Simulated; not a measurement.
Crystal: LaSi3Rh.

```
CELL_PARAMETERS angstrom
-2.13487 2.13487 4.93463
2.13487 -2.13487 4.93463
2.13487 2.13487 -4.93463
ATOMIC_POSITIONS crystal
La 0.99950 0.99950 0.00000
Rh 0.65453 0.65453 0.00000
Si 0.76202 0.26202 0.50000
Si 0.26202 0.76202 0.50000
Si 0.41193 0.41193 0.00000
```

The cell is a database's computed one.

Base run:

- Program: an electronic-structure code
- Functional: r2SCAN
- Potentials or basis: built-in PAW
- Cutoff: 500 eV (not typed: the program's choice for these potentials)
- k mesh: 9 × 9 × 9
- Occupations: fermi-dirac, width 0.05 eV
- Spin: no spin polarisation

Its results: band gap on the k mesh none (metal or under the smearing width); pressure 0.1 GPa; largest force 0.024 eV/Å.

Problem. After a change of settings the same cell gave: band gap on the k mesh none (metal or under the smearing width); pressure 7.6 GPa; largest force 0.100 eV/Å. Which change was it?
A. functional from r2SCAN to revPBE; cutoff from 500 eV (not typed: the program's choice for these potentials) to 420 eV (not typed: the program's choice for these potentials)
B. functional from r2SCAN to BLYP; cutoff from 500 eV (not typed: the program's choice for these potentials) to 420 eV (not typed: the program's choice for these potentials)
C. functional from r2SCAN to PBE; cutoff from 500 eV (not typed: the program's choice for these potentials) to 420 eV (not typed: the program's choice for these potentials); occupations from fermi-dirac, width 0.05 eV to gaussian, width 0.015 eV
D. functional from r2SCAN to RPBE; cutoff from 500 eV (not typed: the program's choice for these potentials) to 420 eV (not typed: the program's choice for these potentials)

Solution. B.

Caveats: spin-orbit coupling is left out, which moves the levels of the heavy elements; the PAW data sets come from PBE, with cores solved anew for the run's functional, which leaves a small shift of forces and pressure; the magnetic or orbital state may not be the lowest (some runs).

Wall time of the runs with 5 atoms in the input: PBE single point (2 runs), 5 to 6.3 s each; BLYP band structure, 8.2 s; RPBE band structure, 9.2 s; revPBE band structure, 11 s; r2SCAN band structure, 15 s. They ran on 2 threads of AMD EPYC 9R45 (Zen 5) or Intel Xeon Platinum 8488C (Sapphire Rapids). Launch command: `dft run input.yaml --threads 2 --pin off --max-ram 5632MiB --backend cpu --events-out ev --progress --plain --runs-dir out`. Each time covers all that its run computed. The hosts were shared with other jobs. The program was a development build.
